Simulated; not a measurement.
## MgZnO₂: where the heat goes in a short trajectory

Level of theory: DFT PBE, scalar-relativistic, plane waves, PAW. The runs took a 420 eV cutoff, a Γ-centred 3×3×3 mesh and Fermi–Dirac smearing (0.069 eV). The mesh is coarse. No spin polarisation.

16 atoms start on the lattice sites below (V = 161.9 Å³, 1.02 times the source cell's; static pressure -3.55 GPa, largest force component 0.09 eV/Å) with velocities drawn for 800 K; Langevin thermostat aiming at the same temperature, fixed cell, 44 steps of 4 fs.

```xyz
16
Lattice="0.0000 3.5378 4.9792 -3.0638 -1.7689 4.9792 3.0638 -1.7689 4.9792" Properties=species:S:1:pos:R:3 pbc="T T T"
Mg    0.0000    0.0000    0.0000
Mg    0.0000   -1.7689    4.9792
Mg   -1.5319    0.8844    4.9792
Mg    1.5319    0.8844    4.9792
Zn    0.0000    0.0000    7.4688
Zn    0.0000    1.7689    2.4896
Zn    1.5319   -0.8844    2.4896
Zn   -1.5319   -0.8844    2.4896
O     0.0000    0.0000    3.7779
O     0.0000   -1.7689    8.7572
O    -1.5319    0.8844    8.7572
O     1.5319    0.8844    8.7572
O     0.0000    0.0000   11.1598
O     0.0000    1.7689    6.1805
O     1.5319   -0.8844    6.1805
O    -1.5319   -0.8844    6.1805
```

| t (fs) | T (K) | kinetic energy (meV/atom) | potential energy over the first frame (meV/atom) | P with the kinetic part (GPa) |
| --- | --- | --- | --- | --- |
| 0.0 | 750 | 96.9 | 0.0 | -2.52 |
| 12.0 | 614 | 79.3 | 40.1 | -0.75 |
| 24.0 | 573 | 74.1 | 89.8 | 1.74 |
| 36.0 | 632 | 81.7 | 85.1 | 2.22 |
| 48.0 | 686 | 88.6 | 87.2 | 3.36 |
| 60.0 | 609 | 78.7 | 102.3 | 4.41 |
| 72.0 | 680 | 88.0 | 93.6 | 2.93 |
| 84.0 | 656 | 84.8 | 93.6 | 2.69 |
| 96.0 | 665 | 85.9 | 109.0 | 4.53 |
| 108.0 | 617 | 79.8 | 97.5 | 4.22 |
| 120.0 | 706 | 91.3 | 89.4 | 2.90 |
| 132.0 | 623 | 80.5 | 81.4 | 1.93 |
| 144.0 | 771 | 99.7 | 73.8 | 1.56 |
| 156.0 | 633 | 81.8 | 79.8 | 1.20 |
| 168.0 | 680 | 87.9 | 75.9 | 0.87 |

T counts 3N degrees of freedom. Means over every step of the second half, not only the rows shown: T = 672 K, kinetic energy 86.8 meV/atom, potential energy 87.1 meV/atom, P = 2.43 GPa.

**Question.** Does the potential energy follow equipartition for harmonic vibrations?

**Answer.** In a harmonic crystal each vibration holds as much potential as kinetic energy on average; T is counted on all 3N degrees of freedom here, and the thermostat also drives the centre of mass, which has no potential energy, so the share is (N − 1)/N of the kinetic energy, 81.4 meV/atom. The run has 87.1, a ratio of 1.07. That is near one, as for a crystal vibrating about its sites. The time step adds a little: a Verlet scheme lowers a mode's mean kinetic energy against its potential energy by the factor 1 − (ωΔt)²/4. So short a run gives a rough mean. T is still well under the temperature that the thermostat aims for.

**Question.** Split the rise of pressure into the kinetic part and the rest. Can a thermal Grüneisen parameter be estimated?

**Answer.** The program counts the kinetic part as N k_B T/V = 0.92 GPa. The pressure lies 5.97 GPa over the static one in all, so the forces add 5.06 GPa. For a harmonic mode with ω ∝ V^(−γ) and an amplitude that scales with the cell, the forces add (2γ − 2/3)U/V, which needs no equipartition; when U equals the kinetic energy K, this and the kinetic part 2K/(3V) sum to the Mie–Grüneisen γE_th/V. With U = N × 87.1 meV, γ = 1/3 + V ΔP_forces/(2U) = 2.17, for harmonic vibrations a mean over the modes weighted by their potential energy, for uniform scaling of the cell (in a layered or otherwise anisotropic crystal this differs from γ under hydrostatic pressure). Most solids fall between 1 and 3, and tetrahedral, framework and layered ones often lower; anharmonic motion and pressure swings in a cell of 16 atoms make this value uncertain by tenths or more. The mean pressure differs by 2.4 GPa between the two halves of this window, worth 0.9 in γ, so slow motion isn't averaged out and the value is a rough guess.

Wall time of the runs with 16 atoms in the input: PBE single point, 2.4 s; PBE dynamics run, 1.8 min. They ran on 4 threads (processor not recorded). Launch command: `dft run input.yaml --threads 4 --pin off --max-ram 5120MiB --backend cpu --events-out ev --progress --plain --runs-dir out`. This isn't a like-for-like benchmark. The program was a development build.
